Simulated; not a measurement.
**Zr$_{3}$Sn: what symmetry allows forces and stress to be**

```yaml
crystal:
  lattice:
    - [-2.15811, 2.15811, 4.80055]
    - [2.15811, -2.15811, 4.80055]
    - [2.15811, 2.15811, -4.80055]
  atoms:
    - { symbol: Zr, position: [0.49123, 0.49123, 0.00000] }
    - { symbol: Zr, position: [0.24988, 0.74988, 0.50000] }
    - { symbol: Zr, position: [0.74988, 0.24988, 0.50000] }
    - { symbol: Sn, position: [0.00901, 0.00901, 0.00000] }
```

The calculation used an electronic-structure code, DFT PBEsol, scalar-relativistic, plane waves, PAW.

Plane waves to 420 eV, a k mesh through Γ of 14×14×14 on the computed 4-atom cell and Gaussian smearing (0.10 eV); no spin polarisation.

This distorted cell has space group I4mm, with 8 operations.

Question: Without a calculation: in which directions can each atom feel a force?

Answer: A force must be left unchanged by every operation that keeps its atom in place, so it lies in the space that those operations leave fixed. Atoms that the group maps onto each other feel forces of one size.
```csv
atom,site symmetry,operations at the site,equivalent to atom,allowed force (Cartesian)
Zr1,4mm,8,1,"along (0.00, 0.00, 1.00)"
Zr2,2mm.,4,2,"along (0.00, 0.00, 1.00)"
Zr3,2mm.,4,2,"along (0.00, 0.00, 1.00)"
Sn4,4mm,8,4,"along (0.00, 0.00, 1.00)"
```

That leaves 3 independent force components of 12, tied by 1 condition that the forces sum to zero, so 2 remain. A relaxation in this cell that keeps the symmetry moves the atoms in these directions alone.

Question: And the stress tensor?

Answer: It must be invariant under the point group, which leaves 2 independent components: yz, xz, xy vanish; xx = yy.

Question: Do the computed values obey this?

Answer: Yes. Forces (eV/Å):
```
Zr1  0.000  0.000  0.457
Zr2  0.000  0.000  0.014
Zr3  0.000  0.000  0.014
Sn4  0.000  0.000 -0.485
```

Stress (GPa, compression positive, xx yy zz yz xz xy): -2.18 -2.18 -3.35 0.00 0.00 0.00. The program imposes the same operations on density, forces and stress, so this confirms the analysis and is no independent test of the calculation.

Run time: the PBEsol single point behind this (4 atoms in its input) needed 91 s of wall time on one thread (processor not recorded). Launch command: `dft run input.yaml --threads 1 --pin off --max-ram 1331MiB --backend cpu --events-out ev --progress --plain --runs-dir out`. The program was a development build.
